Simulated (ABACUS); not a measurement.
The system is PrZn.

```
CELL_PARAMETERS angstrom
3.69200 0.00000 0.00000
0.00000 3.69200 0.00000
0.00000 0.00000 3.69200
ATOMIC_POSITIONS crystal
Pr 0.00000 0.00000 0.00000
Zn 0.50000 0.50000 0.50000
```

| Property | Result |
| --- | --- |
| Program | ABACUS 3.10.1 |
| Task | single point |
| Functional | PBE |
| Potentials or basis | PseudoDojo NC SR 0.4.1 PBE standard, lanthanides 3+ (f in core) |
| Cutoff | 1143 eV |
| Density cutoff | 4572 eV |
| Basis | plane waves |
| k mesh | 7 × 7 × 7 |
| Occupations | fermi-dirac, width 0.05 eV |
| Spin | collinear spin, ferromagnetic start |
| Starting moments | [1.0, 1.0] μB |

On this cell: largest force zero by symmetry; net moment 0.00 μB per cell; band gap on the k mesh none (metal or under the smearing width).

The same run follows on a disturbed copy (atoms moved at random, drawn with an rms of 0.05 Å):

```
CELL_PARAMETERS angstrom
3.69200 0.00000 0.00000
0.00000 3.69200 0.00000
0.00000 0.00000 3.69200
ATOMIC_POSITIONS crystal
Pr 0.99200 0.00211 0.00833
Zn 0.50716 0.51957 0.49367
```

What does the disturbed cell give?

The energy (extrapolated to zero smearing) moves by +6.2 meV/atom; largest force 0.248 eV/Å; net moment 0.00 μB per cell; band gap on the k mesh none (metal or under the smearing width).

Forces on the atoms (eV/Å):
```
Pr   0.137  0.158 -0.133
Zn  -0.137 -0.158  0.133
```

Caveats: the magnetic or orbital state may not be the lowest; all typed moments are zero, and the program then starts from 1 μB on every atom; spin-orbit coupling is left out, which moves the levels of the heavy elements; the 4f electrons are frozen in the core as for a trivalent ion, so they carry no moment and show no levels.

Time and hardware: of two timed runs behind this (PBE single point; inputs of 2 atoms), the shorter needed 9.8 s of wall time and the longer 56 s, on 4 MPI ranks of AMD EPYC 9R45 (Zen 5). Launch command: `OMP_NUM_THREADS=1 mpirun -np 4 abacus > log`. The hosts were shared with other jobs, which can slow a run.
